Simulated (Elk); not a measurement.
**CaO: a single-point run**

The task is a single-point run on CaO.

Program: Elk 11.2.3 (patched build). Level of theory: DFT, LDA (Perdew-Wang), all-electron APW+lo, Dirac cores, scalar-relativistic bands; ground state. These are calculated values, not measurements.

3 further runs of the same task are left out: 3 set aside as unsound or not needed.

## Step 1: The system as given

Symmetry: Fm-3m, No. 225, cubic system. The conventional cell has a = 4.813 Å, b = 4.813 Å, c = 4.813 Å, α = 90.00°, β = 90.00°, γ = 90.00°. Around Ca (site symmetry m-3m) lie 6 O at 2.41 Å. O (site symmetry m-3m) has 6 Ca at 2.41 Å as nearest neighbours.

Structure file:

```cif
data_structure
_symmetry_space_group_name_H-M 'P 1'
_symmetry_Int_Tables_number 1
_cell_length_a 3.4033
_cell_length_b 3.4033
_cell_length_c 3.4033
_cell_angle_alpha 60.000
_cell_angle_beta 60.000
_cell_angle_gamma 60.000
_cell_volume 27.87
loop_
_atom_site_label
_atom_site_type_symbol
_atom_site_fract_x
_atom_site_fract_y
_atom_site_fract_z
_atom_site_occupancy
Ca1 Ca 0.00000 0.00000 0.00000 1
O1 O 0.50000 0.50000 0.50000 1
```

## Step 2: Input and run

File elk.in:

```
tasks
  0

xctype
  3

rgkmax
  7.5

gmaxvr
  14.0

lmaxapw
  9

lmaxo
  7

lmaxi
  2

nrmtscf
  1.5

lradstp
  4

nempty
  5

epspot
  1e-06

epsengy
  0.0001

maxscl
  60

swidth
  0.001

ecutwfc
  40.0

sppath
  './'

avec
  0.00000000000 4.54762591891 4.54762591891
  4.54762591891 0.00000000000 4.54762591891
  4.54762591891 4.54762591891 0.00000000000

atoms
  2
  'Ca.in'
  1
  0.000000000000 0.000000000000 0.000000000000   0.000 0.000 0.000
  'O.in'
  1
  0.500000000000 0.500000000000 0.500000000000   0.000 0.000 0.000

ngridk
  10 10 10
```

The run is started by

```
> OMP_NUM_THREADS=1 elk
```

What it wrote:

```text
┌─────────────────────────────────┐
│ Elk code version 11.2.3 started │
└─────────────────────────────────┘

Error(readinput): invalid block name : ecutwfc
```

It took 0.01 s on 1 thread of Arm Neoverse V1, shared host; peak memory 0.05 GiB.

## Step 3: Diagnosis

The program refused the input before any cycle. It says: «Error(readinput): invalid block name : ecutwfc  »

The input holds a keyword that this program doesn't have at that place; such names come from other codes or other sections.

In general: remove the key, or give the setting under this program's own name.

## Step 4: The mended run

elk.in: that of step 2 with these lines changed.

```diff
@@ -37,3 +37,3 @@
 maxscl
-  60
+  150
 
@@ -41,5 +41,2 @@
   0.001
-
-ecutwfc
-  40.0
 
@@ -63,2 +60,2 @@
 ngridk
-  10 10 10
+  8 8 8
```

The run is started by

```
> OMP_NUM_THREADS=1 elk
```

From the output:

```text
┌─────────────────────────┐
│ Elk code version 11.2.3 │
└─────────────────────────┘

All units are atomic (Hartree, Bohr, etc.)

┌─────────────────────────────────────────────────┐
│ Ground-state run starting from atomic densities │
└─────────────────────────────────────────────────┘

Lattice vectors :
   0.000000000       4.547625919       4.547625919
   4.547625919       0.000000000       4.547625919
   4.547625919       4.547625919       0.000000000

Reciprocal lattice vectors :
 -0.6908203774      0.6908203774      0.6908203774
  0.6908203774     -0.6908203774      0.6908203774
  0.6908203774      0.6908203774     -0.6908203774

Unit cell volume      :    188.0980074
Brillouin zone volume :    1.318728555

Muffin-tin inner radius fraction :   0.1000000000E-01

Nuclei treated as point charges

Species : 1 (Ca)
 parameters loaded from : Ca.in
 name : calcium
 nuclear charge    :   -20.00000000
 electronic charge :    20.00000000
 atomic mass :    73057.72475
[... 152 lines left out ...]
 Madelung                    :     -902.97099492388
 xc potential                :     -56.407131901100
 exchange                    :     -40.499885246445
 correlation                 :     -2.1743321361878
 electron entropic           :    -0.19829406383842E-11
 total energy                :     -753.74181439566

Density of states at Fermi energy :   0.1000013579E-06
 (states/Hartree/unit cell)

Estimated indirect band gap :   0.1282507050
 from k-point 1 to k-point 21
Estimated direct band gap   :   0.1420436477
 at k-point 21

Charges :
 core                        :    12.00000000
 valence                     :    16.00000000
 interstitial                :    2.102885243
 muffin-tins (core leakage)
  species : 1 (Ca)
   atom 1                    :    18.27401683     ( -0.7258222183E-06)
  species : 2 (O)
   atom 1                    :    7.623097925     ( -0.9468383180E-06)
 total in muffin-tins        :    25.89711476
 total calculated charge     :    27.99955036
 total charge                :    28.00000000
 error                       :   0.4496357887E-03

┌──────────────────────────────┐
│ Self-consistent loop stopped │
└──────────────────────────────┘

Wrote STATE.OUT
```

It took 7.3 s on 1 thread of Arm Neoverse V1, shared host; peak memory 0.05 GiB.

## Step 5: Outcome

```
       quantity                                      value
      first try                                    refused
          cause  a key that the program doesn't have there
     second try                   converged, 16 SCF cycles
   total energy                             -20510.3595 eV
gap on the mesh                                    3.49 eV
```

What this shows: The second try converges in 16 SCF cycles.
